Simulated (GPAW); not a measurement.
Write an ASE script for GPAW 26.7.0 that does the following.

```
Task                : relaxation of cell and atoms
Functional          : PBE
Dispersion          : D4
Potentials or basis : GPAW PAW data sets (gpaw-data 1.2.1)
Cutoff              : 800 eV
Basis               : pw
k mesh              : 8 × 8 × 8
Occupations         : fermi-dirac, width 0.05 eV
Spin                : no spin polarisation
Maxiter             : 150
Optimizer           : BFGS
Fmax                : 0.05 eV/Å
Max steps           : 40
Convergence         : density=1e-05 forces=0.0001
```

The structure of LaS lies in POSCAR:

```
LaS
1.0
    0.0000000000      2.9270000000      2.9270000000
    2.9270000000      0.0000000000      2.9270000000
    2.9270000000      2.9270000000      0.0000000000
La S
1 1
Direct
    0.0000000000      0.0000000000      0.0000000000
    0.5000000000      0.5000000000      0.5000000000
```

One way to write it, as run:

run.py

```python
from ase.calculators.mixing import SumCalculator
from ase.filters import FrechetCellFilter
from ase.io import read, write
from ase.optimize import BFGS
from dftd4.ase import DFTD4
from gpaw import GPAW, PW

atoms = read('POSCAR')

calc = GPAW(mode=PW(800),
            xc='PBE',
            kpts={'size': (8, 8, 8), 'gamma': True},
            occupations={'name': 'fermi-dirac', 'width': 0.05},
            nbands=21,
            convergence={'density': 1e-05, 'forces': 0.0001},
            maxiter=150,
            txt='gpaw.txt')
atoms.calc = SumCalculator([calc, DFTD4(method='pbe')])
opt = BFGS(FrechetCellFilter(atoms), trajectory='relax.traj', logfile='-')
done = opt.run(fmax=0.05, steps=40)
calc.write('gs.gpw')
write('result.traj', atoms)
print('Converged:', done)
print('Cell:', atoms.cell.cellpar().round(4))
print('Volume:', round(atoms.get_volume(), 4))
print(atoms.get_scaled_positions().round(5))
```

Potentials or basis: GPAW PAW data sets (gpaw-data 1.2.1), pw.

Launch:

```console
$ OMP_NUM_THREADS=1 python run.py
```

It gave:

```json
{
  "Relaxed volume": "24.73 Å³/atom",
  "Relaxed cell": "a = 4.120 Å, b = 4.120 Å, c = 4.120 Å, α = 60.00°, β = 60.00°, γ = 60.00°",
  "Space group after relaxing (to 0.05 Å)": "Fm-3m (No. 225)",
  "Energy gained by relaxing": "1.2 meV/atom",
  "Ionic steps": "3",
  "Pressure after relaxing": "0.0 GPa",
  "Band gap on the k mesh": "none (metal or under the smearing width)",
  "Dispersion energy per atom": "-0.372 eV"
}
```

Caveat: one-centre terms of the f shell are cut off; the real-space grid changes only in steps as the cell moves; pairwise dispersion overbinds metals, which lowers pressure and volume.

It took 2.7 min on 1 thread of Arm Neoverse V1, on a shared host, peak memory 0.39 GiB.
